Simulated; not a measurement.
Runs of the program on PbO (Litharge). It takes space group P4/nmm (No. 129, tetragonal). Conventional cell: a = 3.990 Å, b = 3.990 Å, c = 5.010 Å, α = 90.00°, β = 90.00°, γ = 90.00°. Around Pb (site symmetry 4mm) lie 4 O at 2.33 Å. Around O (site symmetry -4m2) lie 4 Pb at 2.33 Å.

```csv
task,level,cell,k mesh,cutoff (eV),points for each segment of the path,gap on the mesh (eV),pressure (GPa),relaxed volume (Å³/atom),largest force (eV/Å)
band structure,r2SCAN0,as given,4 × 4 × 3,500,4,2.71,-,-,0.85
relaxation of cell and atoms,PBEsol+D4,relaxed,7 × 7 × 6,420,-,1.28,0.0,19.08,-
band structure,HSE06,as given,6 × 6 × 4,420,4,1.81,-,-,0.65
relaxation of cell and atoms,RPBE,relaxed,7 × 7 × 6,420,-,1.91,0.0,(a),0.01
band structure,HSE03,as given,4 × 4 × 3,420,4,1.64,-,-,0.61
band structure,r2SCANh,as given,4 × 4 × 3,500,4,1.95,-,-,0.59
relaxation of cell and atoms,PBEsol,relaxed,7 × 7 × 6,420,-,1.49,0.0,(b),-
relaxation of cell and atoms,HISS,relaxed,4 × 4 × 3,420,-,2.62,-,21.11,-
```

Alike in all rows: potentials or basis built-in PAW; no spin polarisation; smearing fermi-dirac 0.05 eV.

Fill in the values left out.

(a) 31.52; (b) 20.19.

Caveats: spin-orbit coupling is left out, which as a rule narrows the gap of such compounds by several tenths of an eV; the PAW data sets come from PBE, with cores solved anew for the run's functional, which leaves a small shift of forces and pressure; the plane-wave basis is chosen anew once the cell has moved, so the energies of steps on either side of that aren't comparable (some runs); odd divisions of the mesh miss points on the zone boundary, where band edges often lie, so the gap on the mesh can be too wide (some runs); the potentials were made for another functional, which shifts forces and pressure (some runs); the volume moved by over 15 % (some runs); the volume moved by +58 % from the deposited cell, more than functionals usually miss (some runs).

A k mesh can miss the band edges, and the runs leave out spin-orbit coupling on Pb.

Not every run made on this cell is shown here.

Run times: 8 timed runs behind this (inputs of 4 atoms) took 42 s to 11 min of wall time each (median 5.2 min), on 2 threads of various AMD EPYC, Arm Neoverse and Intel Xeon processors, plus one NVIDIA H100 GPU for one of the runs. Among them: PBEsol+D4 cell relaxation, 42 s on 2 threads; PBEsol cell relaxation, 47 s on 2 threads; RPBE cell relaxation, 4.5 min on 2 threads; HISS cell relaxation, 5.9 min on 2 threads; r2SCANh band structure, 10 min on 2 threads; r2SCAN0 band structure, 11 min on 2 threads. The times give a sense of scale, and aren't a controlled comparison. The hosts were shared, so the times are rough. The program was a development build.
